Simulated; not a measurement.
**Where the states of BaAu₂ lie**

```yaml
crystal:
  lattice:
    - [4.80400, 0.00000, 0.00000]
    - [-2.40200, 4.16039, 0.00000]
    - [0.00000, 0.00000, 4.11900]
  atoms:
    - { symbol: Ba, position: [0.00000, 0.00000, 0.00000] }
    - { symbol: Au, position: [0.33333, 0.66667, 0.50000] }
    - { symbol: Au, position: [0.66667, 0.33333, 0.50000] }
```

The cell is COD entry 1510358, as deposited and not checked against the literature; nothing was relaxed.

Spin–orbit coupling is left out, though it moves levels of the heavy atoms by tenths of an eV or more.

Method: DFT, PBE, all-electron LAPW, scalar-relativistic.

The runs use a Γ-centred 9×9×9 k mesh, Fermi–Dirac smearing of 0.03 eV, basis error target 1 meV/atom, no spin polarisation.

States per eV and cell, averaged over 0.4 eV, from -7.0 to 6.0 eV, with energies (bin centres) from the Fermi level; empty bins are left out. The partial columns, the largest 4 alone, are projections on Löwdin-orthogonalised atomic shells (those that the program's projection atoms carry: the occupied ones and, for some elements, an empty d or f shell; other empty shells have no column), summed over atoms of an element. Weights on diffuse s and p shells depend on that basis and aren't pure angular character.

| E (eV) | total | Au 5d | Au 6s | Ba 6s | Ba 5p |
| --- | --- | --- | --- | --- | --- |
| -6.9 | 0.01 | 0.00 | 0.00 | 0.00 | 0.00 |
| -6.5 | 0.23 | 0.04 | 0.11 | 0.06 | 0.01 |
| -6.1 | 1.24 | 0.50 | 0.57 | 0.11 | 0.04 |
| -5.7 | 3.47 | 2.37 | 0.95 | 0.06 | 0.05 |
| -5.3 | 5.42 | 4.47 | 0.82 | 0.05 | 0.04 |
| -4.9 | 8.42 | 8.04 | 0.18 | 0.09 | 0.04 |
| -4.5 | 6.63 | 6.22 | 0.16 | 0.14 | 0.05 |
| -4.1 | 4.96 | 4.28 | 0.47 | 0.09 | 0.06 |
| -3.7 | 8.75 | 8.02 | 0.45 | 0.11 | 0.03 |
| -3.3 | 9.69 | 8.94 | 0.45 | 0.16 | 0.04 |
| -2.9 | 4.52 | 3.54 | 0.70 | 0.14 | 0.04 |
| -2.5 | 1.53 | 0.84 | 0.54 | 0.07 | 0.02 |
| -2.1 | 0.76 | 0.51 | 0.21 | 0.01 | 0.01 |
| -1.7 | 1.31 | 0.66 | 0.52 | 0.03 | 0.01 |
| -1.3 | 0.84 | 0.28 | 0.40 | 0.06 | 0.01 |
| -0.9 | 0.73 | 0.17 | 0.34 | 0.11 | 0.00 |
| -0.5 | 0.80 | 0.13 | 0.31 | 0.21 | 0.00 |
| -0.1 | 0.61 | 0.06 | 0.18 | 0.21 | 0.00 |
| 0.3 | 1.51 | 0.08 | 0.18 | 0.55 | 0.01 |
| 0.7 | 2.01 | 0.07 | 0.22 | 0.49 | 0.01 |
| 1.1 | 2.05 | 0.05 | 0.16 | 0.19 | 0.00 |
| 1.5 | 2.36 | 0.04 | 0.06 | 0.06 | 0.00 |
| 1.9 | 2.58 | 0.06 | 0.04 | 0.03 | 0.00 |
| 2.3 | 1.61 | 0.04 | 0.02 | 0.02 | 0.00 |
| 2.7 | 1.87 | 0.04 | 0.03 | 0.05 | 0.00 |
| 3.1 | 0.98 | 0.02 | 0.05 | 0.04 | 0.00 |
| 3.5 | 0.30 | 0.01 | 0.04 | 0.01 | 0.00 |
| 3.9 | 1.51 | 0.03 | 0.09 | 0.02 | 0.00 |
| 4.3 | 2.76 | 0.04 | 0.19 | 0.06 | 0.00 |
| 4.7 | 3.99 | 0.05 | 0.18 | 0.11 | 0.00 |
| 5.1 | 2.60 | 0.03 | 0.09 | 0.07 | 0.00 |
| 5.5 | 3.04 | 0.04 | 0.20 | 0.25 | 0.00 |
| 5.9 | 2.12 | 0.02 | 0.07 | 0.08 | 0.00 |

Q: Where is the centre of the filled Au 5d states between -14 eV and the top of the filled states?

A: -4.09 eV from the Fermi level.

The run behind this (3 atoms in its input) took 2.2 min of wall time on one thread (processor not recorded). Command: `dft run input.yaml --threads 1 --pin off --max-ram 3072MiB --backend cpu --events-out ev --progress --plain --runs-dir out`. The program was a development build.
